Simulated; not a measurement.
**Cs2NaYF6: further runs on the relaxed cell**

The task here is to estimate one member of a computed series from the others.

The COD entry's cell or inner coordinates are ideal or old and differ from later refinements, so a difference from it is no clean test against experiment.

Computed with an electronic-structure code (DFT PBE, scalar-relativistic, plane waves, PAW, unless a step's input says otherwise).

1 further run of the same task is left out (set aside as unsound or not needed).

## Starting point

It takes space group Fm-3m (No. 225, cubic). Conventional cell: a = 9.200 Å, b = 9.200 Å, c = 9.200 Å, α = 90.00°, β = 90.00°, γ = 90.00°. Cs (site symmetry -43m) is surrounded by 12 F at 3.25 Å. Na (site symmetry m-3m) has 6 F at 2.41 Å as nearest neighbours. Y (site symmetry m-3m) has 6 F at 2.19 Å as nearest neighbours. Around F (site symmetry 4mm) lie 1 Y at 2.19 Å and 1 Na at 2.41 Å.

Structure file:

```
CELL_PARAMETERS angstrom
0.00000 4.60006 4.60006
4.60006 0.00000 4.60006
4.60006 4.60006 0.00000
ATOMIC_POSITIONS crystal
Cs 0.25000 0.25000 0.25000
Cs 0.75000 0.75000 0.75000
Na 0.50000 0.50000 0.50000
Y 0.00000 0.00000 0.00000
F 0.76177 0.23823 0.23823
F 0.23823 0.76177 0.23823
F 0.23823 0.76177 0.76177
F 0.76177 0.23823 0.76177
F 0.23823 0.23823 0.76177
F 0.76177 0.76177 0.23823
```

This cell was relaxed beforehand with the same method: volume 19.47 Å³/atom, gap on the mesh 6.89 eV.

Set-up of the first run:

input.yaml

```yaml
crystal:
  lattice:
    - [0.0, 4.6000578039, 4.6000578039]
    - [4.6000578039, 0.0, 4.6000578039]
    - [4.6000578039, 4.6000578039, 0.0]
  atoms:
    - { symbol: Cs, position: [0.25, 0.25, 0.25] }
    - { symbol: Cs, position: [0.75, 0.75, 0.75] }
    - { symbol: Na, position: [0.5, 0.5, 0.5] }
    - { symbol: "Y", position: [0.0, 0.0, 0.0] }
    - { symbol: F, position: [0.7617742108, 0.2382257892, 0.2382257892] }
    - { symbol: F, position: [0.2382257892, 0.7617742108, 0.2382257892] }
    - { symbol: F, position: [0.2382257892, 0.7617742108, 0.7617742108] }
    - { symbol: F, position: [0.7617742108, 0.2382257892, 0.7617742108] }
    - { symbol: F, position: [0.2382257892, 0.2382257892, 0.7617742108] }
    - { symbol: F, position: [0.7617742108, 0.7617742108, 0.2382257892] }
basis:
  ecutwfc: 500
kpoints:
  mp_grid: { grid: [4, 4, 4] }
  band_path:
    path:
      - [[0.0, 0.0, 0.0], [0.5, 0.0, 0.5], [0.625, 0.25, 0.625]]
      - [[0.375, 0.375, 0.75], [0.0, 0.0, 0.0], [0.5, 0.5, 0.5], [0.5, 0.25, 0.75], [0.5, 0.0, 0.5]]
    npoints: 14
hamiltonian:
  xc: r2scan
scf:
  occupations: { method: gaussian, width: 0.02 }
  n_extra_bands: 25
output:
  forces: true
  stress: true
  eigenvalues: true
  populations: true
  dos: { projected: true, de: 0.02, nscf_kmesh: { grid: [6, 6, 6] } }
  bader: true
  write_density: true
  write_potential: true
  elf: true
  volumetric_format: npy
```

Launch:

```console
> dft run input.yaml --threads 2 --pin off --max-ram 5120MiB --backend cpu --events-out ev --progress --plain --runs-dir out
```

Steps of the session up to this table: Level of theory: r2SCAN; Level of theory: PBE with spin-orbit coupling; The same geometry with LDA.

One table of the session follows, with a row left open; its other results are not shown here.

```
                       level  gap (eV)  pressure (GPa)
                         PBE      6.89             0.0
                      r2SCAN      7.74            -1.9
PBE with spin-orbit coupling      6.88             0.0
                         LDA         ?               ?
```

Q: Estimate the row for LDA from the others.

The run gave: gap (eV): 6.54; pressure (GPa): -5.1. In the column «gap (eV)» it is the lowest.

All at the geometry relaxed with the first.

Timing: 5 of the runs behind this (inputs of 10 atoms) took 40 s to 5.9 min of wall time each (median 2.6 min), on 2 threads of AMD EPYC (Zen 3). Of these: PBE cell relaxation, 43 s; LDA single point, 2.6 min; r2SCAN single point, 3 min; PBE single point with spin-orbit coupling, 5.9 min. Each time covers all that its run computed. The hosts were shared, so the times are rough. The program was a development build.
